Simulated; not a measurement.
**Sr3SnO under changes of volume**

One of the cells (26.844 Å³/atom); the others are scaled copies at fixed shape and fractional positions:

```
CELL_PARAMETERS angstrom
5.12000 0.00000 0.00000
0.00000 5.12000 0.00000
0.00000 0.00000 5.12000
ATOMIC_POSITIONS crystal
Sn 0.00000 0.00000 0.00000
Sr 0.50000 0.50000 0.00000
Sr 0.50000 0.00000 0.50000
Sr 0.00000 0.50000 0.50000
O 0.50000 0.50000 0.50000
```

```yaml
Program: an electronic-structure code
Functional: r2SCAN
Potentials_or_basis: built-in PAW
Cutoff: "500 eV (not typed: the program's choice for these potentials)"
k_mesh: 5 × 5 × 5
Occupations: fermi-dirac, width 0.05 eV
Spin: spin-orbit coupling, no magnetisation
```

```csv
volume (Å³/atom),energy over the lowest point (meV/atom),pressure (GPa),gap on the mesh (eV)
25.233,25.34,4.4,0.22
25.770,?,?,?
26.307,4.93,1.8,0.14
26.844,0.73,0.7,0.10
27.380,0.00,-0.3,0.06
27.917,2.39,-1.1,0.03
28.454,7.59,-1.9,0.00
```

What does the run at 25.770 Å³/atom give?

Energy over the lowest point 12.99 meV/atom; pressure 3.0 GPa; gap on the mesh 0.18 eV.

Worked out: A Birch-Murnaghan fit of order 3 (a polynomial in V^(-2/3)) to the other rows has its minimum at 27.23 Å³/atom with B0 = V·E''(V) = 49 GPa and B' = 4.3. It gives 12.99 meV/atom at 25.770 Å³/atom, against the run's 12.99, and -dE/dV = 3.0 GPa, against 3.0.

Energies are extrapolated to zero smearing.

Caveats: odd divisions of the mesh miss points on the zone boundary, where band edges often lie, so the gap on the mesh can be too wide; the PAW data sets come from PBE, with cores solved anew for the run's functional, which leaves a small shift of forces and pressure.

A mesh can miss the band edges.

Time and hardware: 7 timed runs behind this (r2SCAN single point with spin-orbit coupling; inputs of 5 atoms) took 21 to 33 s of wall time each (median 23 s), on 2 threads of Arm Neoverse V1. Launch command: `dft run input.yaml --threads 2 --pin off --max-ram 5120MiB --backend cpu --events-out ev --progress --plain --runs-dir out`. The hosts were shared, and the program was a development build.
